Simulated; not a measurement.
The system is BaTiO3.

```
CELL_PARAMETERS angstrom
-3.80268 -0.05658 -0.02182
-0.02191 -0.03168 -4.13033
-0.11316 -7.97351 -0.06307
ATOMIC_POSITIONS crystal
Ba 0.04486 0.90917 0.49511
Ba 0.00815 0.92181 0.02441
Ti 0.45719 0.52057 0.20539
Ti 0.50232 0.47064 0.76225
O 0.48144 0.03993 0.24039
O 0.45629 0.07298 0.69357
O 0.53803 0.54059 0.44980
O 0.52906 0.55800 0.03050
O 0.98202 0.45740 0.26038
O 0.00064 0.50892 0.83819
```

Base run:

```yaml
Program: an electronic-structure code
Functional: PBEsol
Potentials_or_basis: built-in PAW
Cutoff: "420 eV (not typed: the program's choice for these potentials)"
k_mesh: 7 × 7 × 4
Occupations: fermi-dirac, width 0.05 eV
Spin: spin-orbit coupling, no magnetisation
```

Its results: band gap on the k mesh 0.32 eV, indirect (least direct gap 0.44 eV); pressure 29.9 GPa; largest force 26.327 eV/Å.

Problem. The run is repeated on the same cell with these changes: functional from PBEsol to r2SCAN; cutoff from 420 eV (not typed: the program's choice for these potentials) to 500 eV (not typed: the program's choice for these potentials); spin from spin-orbit coupling, no magnetisation to no spin polarisation; potential files from those of the base run to others of the same set. What comes out?

Solution. Band gap on the k mesh 0.46 eV, indirect (least direct gap 0.56 eV); pressure 34.4 GPa; largest force 27.182 eV/Å.

Several settings changed at once, so the effect can't be laid on one alone.

Caveats: the pressure on the cell as given is tens of GPa; the PAW data sets come from PBE, with cores solved anew for the run's functional, which leaves a small shift of forces and pressure; forces of over 1 eV/Å show positions far from the minimum, so gaps and moduli don't describe the material at rest; spin-orbit coupling is left out, which moves the levels of the heavy elements (some runs).

A k mesh can miss the band edges.

Wall times with 10 atoms in the input: r2SCAN band structure, 98 s; PBEsol band structure with spin-orbit coupling, 5.7 min. They ran on 4 threads of Arm Neoverse V2. Launch command: `dft run input.yaml --threads 4 --pin off --max-ram 11264MiB --backend cpu --events-out ev --progress --plain --runs-dir out`. The times give a sense of scale, and aren't a controlled comparison. The hosts were shared, and the program was a development build.
